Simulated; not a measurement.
# BePd: one contact scaled

How do energy and force answer when the Be1–Pd2 bond of BePd is squeezed or stretched? Methods of the runs shown: LAPW and norm-conserving. Companion runs by PAW are cited. Its runs: the reference run (LAPW); shortest bond scaled by 1 (norm-conserving); shortest bond scaled by 0.88 (LAPW); shortest bond scaled by 0.76 (LAPW); shortest bond scaled by 0.64 (LAPW).

Computed with an electronic-structure code (DFT PBE, with the methods named in each step, unless a step's input says otherwise).

5 further runs of the same task are left out: 5 for a broken database entry.

## 1. Starting point

The structure is cubic, space group Pm-3m (No. 221). The conventional cell has a = 2.813 Å, b = 2.813 Å, c = 2.813 Å, α = 90.00°, β = 90.00°, γ = 90.00°. Be (site symmetry m-3m) is surrounded by 8 Pd at 2.44 Å. Pd (site symmetry m-3m) has 8 Be at 2.44 Å as nearest neighbours.

Structure file:

```cif
data_structure
_symmetry_space_group_name_H-M 'Pm-3m'
_symmetry_Int_Tables_number 221
_cell_length_a 2.8130
_cell_length_b 2.8130
_cell_length_c 2.8130
_cell_angle_alpha 90.000
_cell_angle_beta 90.000
_cell_angle_gamma 90.000
_cell_volume 22.26
loop_
_atom_site_label
_atom_site_type_symbol
_atom_site_symmetry_multiplicity
_atom_site_Wyckoff_symbol
_atom_site_fract_x
_atom_site_fract_y
_atom_site_fract_z
_atom_site_occupancy
Be1 Be 1 a 0.00000 0.00000 0.00000 1
Pd1 Pd 1 b 0.50000 0.50000 0.50000 1
```

The file gives the conventional cell by its symmetry; the runs use the cell typed in the input.

Atoms are numbered in the order of the input: Be1, Pd2.

## 2. The bond as given, LAPW

File input.yaml:

```yaml
crystal:
  lattice:
    - [2.813, 0.0, 0.0]
    - [0.0, 2.813, 0.0]
    - [0.0, 0.0, 2.813]
  atoms:
    - { symbol: Be, position: [0.0, 0.0, 0.0] }
    - { symbol: Pd, position: [0.5, 0.5, 0.5] }
kpoints:
  mp_grid: { grid: [11, 11, 11] }
scf:
  occupations: { method: fermi_dirac, width: 0.05 }
hamiltonian:
  xc: pbe
  pseudopotentials: { kind: all_electron, lapw: { basis_error: 0.001 } }
output:
  forces: true
  stress: true
  eigenvalues: true
  populations: true
```

Run with:

```
> dft run input.yaml --threads 1 --pin off --max-ram 2048MiB --backend cpu --events-out ev --progress --plain --runs-dir out
```

The log of the run (excerpt; [...] marks lines left out):

```text
Be: projections on atomic orbitals take those of the free atom 1s2 2s2, of charge +0.00 (hamiltonian.pseudopotentials.projection_atoms)
Pd: projections on atomic orbitals take those of the free atom 1s2 2s2 2p6 3s2 3p6 3d10 4s2 4p6 4d10, of charge +0.00 (hamiltonian.pseudopotentials.projection_atoms)
LAPW: plane waves up to 8.161 Å⁻¹, error target 1.0e-3 eV per atom; small_component_spin mean_spin; Be in spheres of 1.030 Å, 4 of its electrons in bands, Dirac shells []; Pd in spheres of 1.406 Å, 28 of its electrons in bands, Dirac shells []
[...]
Pseudopotentials: kind: all_electron
Pseudopotential: Be, LAPW, valence charge 4, Koelling and Harmon's equation, gaussian nucleus
Pseudopotential: Pd, LAPW, valence charge 28, Koelling and Harmon's equation, gaussian nucleus
Functional definition: PBE
[...]
Crystal: 2 atoms, lattice volume = 22.259 Å³
Basis set: ecut = 253.7536069848877 eV, 203 PW (Γ), exchange–correlation at level 2
Bands: 20, of which v1, the nominal top of the filled ones, is band 16 counted from 1 (15 counted from 0)
Symmetry: 48 space group operations
Space group: Pm-3m (ITA 221), of the structure as read, at distance tolerance 2.8e-5 Å
k-points: 56 of 1331
[...]
SCF iter   1: F=—  HF=-137712.802021 eV  |F-HF|=—  |Δ(HF+E_count)|=         —  Δρ=9.55e-2  dr2=2.75e0  ethr=8.57e-3  ⟨swp⟩=2.0  Hψ=7169  notcnv=0
[...]
the basis was enlarged: its passes take 113.1 KiB over the memory plan, 1 of 1 planned eigensolver slots
[...]
SCF iter   7: F=-137709.745750 eV  HF=-137709.745750 eV  |F-HF|=7.78e-8  |Δ(HF+E_count)|=   7.41e-7  Δρ=1.12e-5  dr2=4.18e-8  ethr=8.14e-10  ⟨swp⟩=3.0  Hψ=3323  notcnv=0
[...]
SCF converged after 7 iterations
Free energy (F): -137709.745750 eV
[...]
E sigma→0 (E₀):  -137709.740990 eV
Entropy (-TS):   -0.009521 eV (-4.761 meV/atom)
Fermi energy:    18.238623 eV
[...]
--- Forces (eV/Å), atoms counted from 1 ---
  atom   1  Be     0.00000000     0.00000000     0.00000000
  atom   2  Pd     0.00000000     0.00000000     0.00000000
[...]
--- Stress (GPa, compression-positive) ---
        2.873287      -0.000000       0.000000
       -0.000000       2.873287       0.000000
        0.000000       0.000000       2.873287
  P = ⅓ Tr σ = 2.8733 GPa (28.733 kbar)
--- Band table (eV; the first three rows and the last of 56) ---
  k-point 0: bands = ["-307.4730", "-307.4730", "-307.4599", "-307.4599", "-307.4599", "-82.4852", "-67.2163", "-32.8546", "-32.8546", "-32.8546", "8.5536", "12.6244", "12.6244", "15.8736", "15.8736", "15.8736", "23.5828", "23.5828", "23.5828", "32.4528"]
[...]
--- Löwdin populations: 2 sites ---
  site symbol       q [e]
     0     Be      3.4048
     1     Pd     45.6053
  spilling = 0.019800 (of n_electrons = 50.000000)
```

Run time: 6.4 s. Hardware: 1 thread of Intel Xeon Platinum 8488C (Sapphire Rapids), shared host; peak memory 0.34 GiB.

Result: pressure 2.87 GPa; no gap.

## 3. Shortest bond scaled by 1, norm-conserving

Edit input.yaml of step 2 so:

```diff
@@ -14,3 +14,3 @@
   xc: pbe
-  pseudopotentials: { kind: all_electron, lapw: { basis_error: 0.001 } }
+  pseudopotentials: { kind: nc }
 output:
```

Run with:

```
> dft run input.yaml --threads 1 --pin off --max-ram 2048MiB --backend cpu --events-out ev --progress --plain --runs-dir out
```

The log of the run (excerpt; [...] marks lines left out):

```text
[...]
Pseudopotentials: kind: nc
Pseudopotential: Be, nc, valence charge 4, recommended cutoff 1800 eV (normal), Be.nc.paw
Pseudopotential: Pd, nc, valence charge 18, recommended cutoff 1115.666836 eV (normal), Pd.nc.paw
[... 1 set-up line as earlier in the session ...]
[...]
Crystal: 2 atoms, lattice volume = 22.259 Å³
Basis set: ecut = 1800 eV, 3887 PW (Γ), exchange–correlation on 80×80×80 points (8 copies of the dense FFT grid, shifted against one another)
Bands: 15, of which v1, the nominal top of the filled ones, is band 11 counted from 1 (10 counted from 0)
[... 2 set-up lines as earlier in the session ...]
k-points: 56 of 1331
[...]
SCF iter   1: F=—  HF=-4082.278478 eV  |F-HF|=—  |Δ(HF+E_count)|=         —  Δρ=2.58e-1  dr2=1.88e1  ethr=3.10e-3  ⟨swp⟩=6.6  Hψ=5582  notcnv=0
[...]
SCF converged after 7 iterations
Free energy (F): -4078.262535 eV
[...]
E sigma→0 (E₀):  -4078.257772 eV
Entropy (-TS):   -0.009526 eV (-4.763 meV/atom)
Fermi energy:    17.142291 eV
[...]
--- Forces (eV/Å), atoms counted from 1 ---
  atom   1  Be    -0.00000000    -0.00000000     0.00000000
  atom   2  Pd     0.00000000    -0.00000000     0.00000000
[...]
--- Stress (GPa, compression-positive) ---
        2.990548       0.000000      -0.000000
       -0.000000       2.990548       0.000000
        0.000000       0.000000       2.990548
  P = ⅓ Tr σ = 2.9905 GPa (29.905 kbar)
--- Band table (eV; the first three rows and the last of 56) ---
  k-point 0: bands = ["-83.4391", "-68.2951", "-33.9370", "-33.9370", "-33.9370", "7.4568", "11.5250", "11.5250", "14.7767", "14.7767", "14.7767", "22.4894", "22.4894", "22.4894", "31.3556"]
[...]
--- Löwdin populations: 2 sites ---
  site symbol       q [e]
     0     Be      3.3991
     1     Pd     17.6033
  spilling = 0.045344 (of n_electrons = 22.000000)
```

Run time: 5.4 s. Hardware: 1 thread of Intel Xeon Platinum 8488C (Sapphire Rapids), shared host; peak memory 0.41 GiB.

Result: pressure 2.99 GPa; no gap.

## 4. Shortest bond scaled by 0.88, LAPW

File input.yaml:

```yaml
crystal:
  lattice:
    - [2.813, 0.0, 0.0]
    - [0.0, 2.813, 0.0]
    - [0.0, 0.0, 2.813]
  atoms:
    - { symbol: Be, position: [-0.03, -0.03, -0.03] }
    - { symbol: Pd, position: [0.53, 0.53, 0.53] }
kpoints:
  mp_grid: { grid: [11, 11, 11] }
scf:
  occupations: { method: fermi_dirac, width: 0.05 }
hamiltonian:
  xc: pbe
  pseudopotentials: { kind: all_electron, lapw: { basis_error: 0.001 } }
output:
  forces: true
  stress: true
  eigenvalues: true
  populations: true
```

Run with:

```
> dft run input.yaml --threads 1 --pin off --max-ram 2048MiB --backend cpu --events-out ev --progress --plain --runs-dir out
```

The log of the run (excerpt; [...] marks lines left out):

```text
Be: projections on atomic orbitals take those of the free atom 1s2 2s2, of charge +0.00 (hamiltonian.pseudopotentials.projection_atoms)
Pd: projections on atomic orbitals take those of the free atom 1s2 2s2 2p6 3s2 3p6 3d10 4s2 4p6 4d10, of charge +0.00 (hamiltonian.pseudopotentials.projection_atoms)
LAPW: plane waves up to 8.952 Å⁻¹, error target 1.0e-3 eV per atom; small_component_spin mean_spin; Be in spheres of 0.849 Å, 4 of its electrons in bands, Dirac shells []; Pd in spheres of 1.294 Å, 28 of its electrons in bands, Dirac shells []
[...]
[... 4 set-up lines as earlier in the session ...]
[...]
Crystal: 2 atoms, lattice volume = 22.259 Å³
[...]
SCF iter   9: F=-137709.543526 eV  HF=-137709.543526 eV  |F-HF|=3.11e-9  |Δ(HF+E_count)|=   3.95e-8  Δρ=2.82e-6  dr2=2.67e-9  ethr=2.76e-10  ⟨swp⟩=2.0  Hψ=8051  notcnv=0
[...]
SCF converged after 9 iterations
Free energy (F): -137709.543526 eV
[...]
E sigma→0 (E₀):  -137709.538476 eV
Entropy (-TS):   -0.010099 eV (-5.050 meV/atom)
Fermi energy:    18.251225 eV
[...]
--- Forces (eV/Å), atoms counted from 1 ---
  atom   1  Be     0.88135610     0.88135610     0.88135610
  atom   2  Pd    -0.88135795    -0.88135795    -0.88135795
[...]
--- Stress (GPa, compression-positive) ---
        7.865041       3.409117       3.409117
        3.409117       7.865041       3.409117
        3.409117       3.409117       7.865041
  P = ⅓ Tr σ = 7.8650 GPa (78.650 kbar)
--- Band table (eV; the first three rows and the last of 146) ---
[... band rows left out ...]
[...]
--- Löwdin populations: 2 sites ---
  site symbol       q [e]
     0     Be      3.4130
     1     Pd     45.6072
  spilling = 0.019596 (of n_electrons = 50.000000)
```

Run time: 22 s. Hardware: 1 thread of Intel Xeon Platinum 8488C (Sapphire Rapids), shared host; peak memory 0.42 GiB.

Read from it: pressure 7.87 GPa; no gap; largest force 1.527 eV/Å.

## 5. Shortest bond scaled by 0.76, LAPW

Edit input.yaml of step 4 so:

```diff
@@ -6,4 +6,4 @@
   atoms:
-    - { symbol: Be, position: [-0.03, -0.03, -0.03] }
-    - { symbol: Pd, position: [0.53, 0.53, 0.53] }
+    - { symbol: Be, position: [-0.06, -0.06, -0.06] }
+    - { symbol: Pd, position: [0.56, 0.56, 0.56] }
 kpoints:
```

Run with:

```
> dft run input.yaml --threads 1 --pin off --max-ram 2048MiB --backend cpu --events-out ev --progress --plain --runs-dir out
```

The log of the run (excerpt; [...] marks lines left out):

```text
Be: projections on atomic orbitals take those of the free atom 1s2 2s2, of charge +0.00 (hamiltonian.pseudopotentials.projection_atoms)
Pd: projections on atomic orbitals take those of the free atom 1s2 2s2 2p6 3s2 3p6 3d10 4s2 4p6 4d10, of charge +0.00 (hamiltonian.pseudopotentials.projection_atoms)
LAPW: plane waves up to 10.567 Å⁻¹, error target 1.0e-3 eV per atom; small_component_spin mean_spin; Be in spheres of 0.743 Å, 4 of its electrons in bands, Dirac shells []; Pd in spheres of 1.109 Å, 34 of its electrons in bands, Dirac shells []
[...]
[... 2 set-up lines as earlier in the session ...]
Pseudopotential: Pd, LAPW, valence charge 34, Koelling and Harmon's equation, gaussian nucleus
[... 1 set-up line as earlier in the session ...]
[...]
Crystal: 2 atoms, lattice volume = 22.259 Å³
[...]
SCF iter   8: F=-137708.663376 eV  HF=-137708.663376 eV  |F-HF|=2.21e-8  |Δ(HF+E_count)|=   8.20e-8  Δρ=9.26e-6  dr2=2.46e-8  ethr=7.25e-10  ⟨swp⟩=2.0  Hψ=9515  notcnv=0
[...]
SCF converged after 8 iterations
Free energy (F): -137708.663376 eV
[...]
E sigma→0 (E₀):  -137708.658218 eV
Entropy (-TS):   -0.010314 eV (-5.157 meV/atom)
Fermi energy:    18.292556 eV
[...]
--- Forces (eV/Å), atoms counted from 1 ---
  atom   1  Be     2.92974980     2.92974980     2.92974980
  atom   2  Pd    -2.92974792    -2.92974792    -2.92974792
[...]
--- Stress (GPa, compression-positive) ---
       25.587708      16.426679      16.426679
       16.426679      25.587708      16.426679
       16.426679      16.426679      25.587708
  P = ⅓ Tr σ = 25.5877 GPa (255.877 kbar)
--- Band table (eV; the first three rows and the last of 146) ---
[... band rows left out ...]
[...]
--- Löwdin populations: 2 sites ---
  site symbol       q [e]
     0     Be      3.4341
     1     Pd     45.6188
  spilling = 0.018941 (of n_electrons = 50.000000)
```

Wall time 30 s (1 thread of Intel Xeon Platinum 8488C (Sapphire Rapids), shared host); peak memory 0.48 GiB.

Result: pressure 25.59 GPa; no gap; largest force 5.074 eV/Å.

## 6. Shortest bond scaled by 0.64, LAPW

Edit input.yaml of step 5 so:

```diff
@@ -6,4 +6,4 @@
   atoms:
-    - { symbol: Be, position: [-0.06, -0.06, -0.06] }
-    - { symbol: Pd, position: [0.56, 0.56, 0.56] }
+    - { symbol: Be, position: [-0.09, -0.09, -0.09] }
+    - { symbol: Pd, position: [0.59, 0.59, 0.59] }
 kpoints:
```

Run with:

```
> dft run input.yaml --threads 1 --pin off --max-ram 2048MiB --backend cpu --events-out ev --progress --plain --runs-dir out
```

The log of the run (excerpt; [...] marks lines left out):

```text
Be: projections on atomic orbitals take those of the free atom 1s2 2s2, of charge +0.00 (hamiltonian.pseudopotentials.projection_atoms)
Pd: projections on atomic orbitals take those of the free atom 1s2 2s2 2p6 3s2 3p6 3d10 4s2 4p6 4d10, of charge +0.00 (hamiltonian.pseudopotentials.projection_atoms)
LAPW: plane waves up to 12.675 Å⁻¹, error target 1.0e-3 eV per atom; small_component_spin mean_spin; Be in spheres of 0.635 Å, 4 of its electrons in bands, Dirac shells []; Pd in spheres of 0.924 Å, 36 of its electrons in bands, Dirac shells []
[...]
[... 2 set-up lines as earlier in the session ...]
Pseudopotential: Pd, LAPW, valence charge 36, Koelling and Harmon's equation, gaussian nucleus
[... 1 set-up line as earlier in the session ...]
[...]
Crystal: 2 atoms, lattice volume = 22.259 Å³
[...]
SCF iter   8: F=-137705.999279 eV  HF=-137705.999279 eV  |F-HF|=4.66e-10  |Δ(HF+E_count)|=   3.04e-8  Δρ=2.44e-6  dr2=7.08e-10  ethr=6.93e-10  ⟨swp⟩=2.4  Hψ=10024  notcnv=0
[...]
SCF converged after 8 iterations
Free energy (F): -137705.999279 eV
[...]
E sigma→0 (E₀):  -137705.994439 eV
Entropy (-TS):   -0.009680 eV (-4.840 meV/atom)
Fermi energy:    18.352162 eV
[...]
--- Forces (eV/Å), atoms counted from 1 ---
  atom   1  Be     8.57636880     8.57636880     8.57636880
  atom   2  Pd    -8.57634419    -8.57634419    -8.57634419
[...]
--- Stress (GPa, compression-positive) ---
       65.449483      48.846518      48.846518
       48.846518      65.449483      48.846518
       48.846518      48.846518      65.449483
  P = ⅓ Tr σ = 65.4495 GPa (654.495 kbar)
--- Band table (eV; the first three rows and the last of 146) ---
[... band rows left out ...]
[...]
--- Löwdin populations: 2 sites ---
  site symbol       q [e]
     0     Be      3.4588
     1     Pd     45.6462
  spilling = 0.017900 (of n_electrons = 50.000000)
```

Wall time 46 s (1 thread of Intel Xeon Platinum 8488C (Sapphire Rapids), shared host); peak memory 0.6 GiB.

Result: pressure 65.45 GPa; no gap; largest force 14.855 eV/Å.

## 7. All runs together

Rows by PAW come from runs of the same series that aren't printed here.

Force along the bond: half the difference of the two atoms' forces, positive where it pushes them apart.

| method | length (Å) | F from the given length (eV/cell) | force along the bond (eV/Å) | pressure (GPa) | largest force (eV/Å) |
| --- | --- | --- | --- | --- | --- |
| LAPW | 1.559 | 3.746 | 14.855 | 65.45 | 14.855 |
| LAPW | 1.851 | 1.082 | 5.074 | 25.59 | 5.074 |
| LAPW | 2.144 | 0.202 | 1.527 | 7.87 | 1.527 |
| LAPW | 2.436 | 0.000 | 0.000 | 2.87 | 0.000 |
| PAW | 1.559 | 3.749 | 14.918 | 65.67 | 14.918 |
| PAW | 1.851 | 1.081 | 5.071 | 25.60 | 5.071 |
| PAW | 2.144 | 0.202 | 1.525 | 7.90 | 1.525 |
| PAW | 2.436 | 0.000 | 0.000 | 2.91 | 0.000 |
| norm-conserving | 2.436 | 0.000 | 0.000 | 2.99 | 0.000 |

## 8. Summary of results

```
                                               quantity       value
force along the bond, positive apart, at 1.559 Å (LAPW)  14.85 eV/Å
 force along the bond, positive apart, at 1.559 Å (PAW)  14.92 eV/Å
                   length at zero force (straight line)      2.44 Å
```

What this shows: At 1.56 Å the force along the bond is 14.85 eV/Å by LAPW, and the energy stands 3.75 eV over the given length. A straight line between 2.14 and 2.44 Å puts zero force near 2.44 Å, a rough figure over so wide a step. There symmetry makes it vanish whatever the lattice constant, so this is no computed equilibrium length. With two atoms in the cell whole sublattices move, so the other contacts between the two sublattices change too; at scales over 1 some of them become the shortest. PAW's force differs from LAPW's by at most 63 meV/Å, at 1.56 Å.
